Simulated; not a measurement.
**Gd2Mo2C3**

Computed with an electronic-structure code (plane waves, PAW, 420 eV cutoff): PBE+U (U_eff = 6 eV on Gd 4f), scalar-relativistic, collinear spin, 8×8×6 k-mesh, Gaussian smearing of 0.05 eV. The datasets are the program's generated set soft_2.

```
CELL_PARAMETERS angstrom
5.96185 -1.68759 -0.02040
5.96185 1.68759 -0.02040
-2.28746 0.00000 5.31401
ATOMIC_POSITIONS crystal
Gd 0.39137 0.39137 0.17982
Gd 0.60863 0.60863 0.82018
Mo 0.15852 0.15852 0.32433
Mo 0.84148 0.84148 0.67567
C 0.24963 0.24963 0.72961
C 0.75037 0.75037 0.27039
C 0.00000 0.00000 0.00000
```

The chain of runs began from a measured cell (COD), expanded in volume.

Magnetic state: ferromagnetic, site spin moments Gd 6.94; Mo -0.06 μB.

The run above is the reference. The same cell was run again with other input settings; several of them aren't fit for production, so the rows show the settings' effect and aren't properties of the material.

```tsv
keys changed	outcome	ΔE (meV/atom)	P (GPa)	gap on the mesh (eV)	cell moment (μB)	largest force component (eV/Å)	SCF iterations	rough core-seconds	new warnings
none (reference)	converged	0.0	0.0	metal	14.10	0.002	–	–	–
scf.occupations.width: 0.05 → null; scf.occupations.method: "gaussian" → "tetrahedron"; basis.xc_grid: 3	converged	-0.1	0.0	metal	14.10	0.017	16	220	band table not solved further; tetrahedron derivatives may miss energy slope
accuracy: "high"; scf.eigensolver.kind: "davidson"; basis.ecutwfc: 420 → "22.0 Ry"	converged	147.3	0.2	metal	14.10	0.016	17	140	cutoff below recommended
kpoints.mp_grid.shift: [0.5, 0.5, 0.5]; scf.occupations.method: "gaussian" → "fermi_dirac"; scf.occupations.width: 0.05 → 0.3	converged	6.6	0.8	metal	14.23	0.143	12	140	–
scf.convergence.dr2_threshold: 1e-08; kpoints.mp_grid.grid: [8, 8, 6] → [5, 5, 4]; scf.lower_state_search: "standard"	converged	0.7	0.0	metal	14.13	0.038	13	50	stress scf threshold loose
accuracy: "high"; hamiltonian.xc: "pbe" → "pbesol"	converged	–	-5.4	metal	14.10	0.163	15	200	–
basis.ecutrho_ratio: 4 → 6	converged	0.0	0.0	metal	14.10	0.002	12	130	–
scf.convergence.dr2_threshold: 1e-05	converged	0.0	0.0	metal	14.10	0.002	11	150	force scf threshold loose; stress scf threshold loose
```

ΔE is the energy with the smearing extrapolated to zero. It is left out where the change alters the Hamiltonian or the spin treatment. The varied runs start from atomic densities (corrected by the program's trained start where that serves), with the default search for lower states unless a row changes it, while the reference went on from a saved state, so a magnet may end in another state whatever the setting.

**Question.** What happens with these changes: scf.occupations.width: 0.05 → null; scf.occupations.method: "gaussian" → "tetrahedron"; kpoints.mp_grid.grid: [8, 8, 6] → [5, 5, 4]?

**Answer.** outcome converged, ΔE (meV/atom) 0.8, P (GPa) 0.0, gap on the mesh (eV) metal, cell moment (μB) 14.12, largest force component (eV/Å) 0.034, SCF iterations 15, rough core-seconds 60, new warnings band table not solved further; tetrahedron derivatives may miss energy slope.

1 further run (cut off, refused for memory, with changed atoms or starts, or in doubt) is left out.

Of the reference: These numbers lack spin–orbit coupling. The run wasn't fully tested for a lower electronic state. Site moments are of spin, integrated over atomic spheres.

Hardware used for the timed runs behind this: 4 threads of Arm Neoverse V1. The hosts were shared, and the program was a development build.
